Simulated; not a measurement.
SnSb (Fm-3m)

Theory: DFT PBE, scalar-relativistic, plane waves, PAW.

Plane waves to 420 eV, a k mesh through Γ of 12×12×12 on the computed 2-atom cell and Gaussian smearing (0.10 eV); no spin polarisation.

The structure is relaxed at this level of theory with its symmetry kept. Whether it is the stable form of this composition wasn't checked.

It takes space group Fm-3m (No. 225, cubic). Conventional cell: a = 6.190 Å, b = 6.190 Å, c = 6.190 Å, α = 90.00°, β = 90.00°, γ = 90.00°. Sn (site symmetry m-3m) has 6 Sb at 3.10 Å as nearest neighbours. Around Sb (site symmetry m-3m) lie 6 Sn at 3.10 Å.

| Item | Value |
| --- | --- |
| Volume per atom | 29.65 Å³ |
| Formation energy from the elements' standard states (uncorrected) | +0.004 eV/atom |
| Kohn–Sham band gap | none (metal) |
| Density of states at the Fermi level | 0.89 states/eV per cell |
| Löwdin character within 0.5 eV of the Fermi level | Sb 5p 55 %, Sn 5p 28 %, Sn 5s 12 % |
| Bader charges (e) | Sn (1 in the cell) 0.33, Sb (1 in the cell) -0.33 |

Spin-orbit coupling is left out, which matters for the bands of heavy elements.

Cost: 1 run of about 0.34 core-minutes, on Intel Xeon Platinum 8375C (Ice Lake) (shared hosts).